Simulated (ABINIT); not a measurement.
Here is an ABINIT 10.8.3 (patched build) calculation.

File run.abi:

```
# Pseudopotentials
pp_dirpath "./"
pseudos "Au.GGA_PBE-JTH.xml, Ti.GGA_PBE-JTH.xml"

# Structure
acell 5.6436215806 5.6436215805 8.6058467866
rprim
     1.0000000000     0.0000000000     0.0000000000
    -0.5000000000     0.8660254038     0.0000000000
     0.0000000000     0.0000000000     1.0000000000
ntypat 2
znucl 79 22
natom 2
typat 1 2
xred
     0.3206380000     0.6572250000     0.5038520000
     0.0145230000     0.0134190000    -0.0060510000
chkprim 0
chksymtnons 0
tolsym 1.0e-6

# Plane-wave basis
ecut 544.227725 eV
pawecutdg 40.0
pawxcdev 0

# k points
kptopt 1
ngkpt 10 10 6
nshiftk 1
shiftk 0.0 0.0 0.0

# Exchange and correlation
ixc 11

# Bands and occupations
nband 16
occopt 3
tsmear 0.05 eV

# SCF cycle
nstep 100
tolvrs 1.0e-9

# Output
iomode 3
prtwf 0
prtden 0
prteig 0
prtebands 0
```

Potentials or basis: JTH PAW PBE v2.0.

The run is started by

```sh
$ abinit run.abi > log 2>&1
```

(1) Predict the largest force.

(2) Predict the band gap on the k mesh.

Results:

(1) 0.306 eV/Å.

(2) none (metal or under the smearing width).

The PBE single point behind this (2 atoms in its input) took 6.4 min of wall time on one thread of Intel Xeon Platinum 8488C (Sapphire Rapids). The host was shared with other jobs, which can slow a run.
